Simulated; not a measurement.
Fe2Ge:

```
Ge Fe
1.0
     4.16363    0.00000    0.00000
    -2.08182    3.60581    0.00000
     0.00000    0.00000    2.62647
Ge Fe
1 2
Direct
  0.00000 0.00000 0.00000
  0.33333 0.66667 0.50000
  0.66667 0.33333 0.50000
```

The cell comes from a database or a generator and needn't be the stable form of this composition.

Base run:

| Quantity | Value |
| --- | --- |
| Program | unnamed code |
| Functional | r2SCAN |
| Potentials or basis | all-electron LAPW, scalar-relativistic |
| Cutoff | 307 eV (chosen from the basis error) |
| Basis error allowed | 0.002 eV/atom |
| k mesh | 7 × 7 × 10 |
| Occupations | fermi-dirac, width 0.05 eV |
| Spin | collinear spin, ferromagnetic start |
| Starting moments | [0.0, 3.0, 3.0] μB |

Its results: pressure 0.2 GPa; net moment 5.53 μB per cell; site moments Ge +0.01; Fe +2.79 μB.

Task: The run is repeated on the same cell with these changes: functional from r2SCAN to LDA. What comes out?

Result: Pressure -13.9 GPa; net moment 4.80 μB per cell; site moments Ge +0.01; Fe +2.36 μB.

Wall-clock times with 3 atoms in the input: r2SCAN band structure, 26 s; LDA band structure, 27 s. They ran on 4 threads of Intel Xeon Platinum 8375C (Ice Lake). This isn't a like-for-like benchmark. The hosts were shared, and the program was a development build.
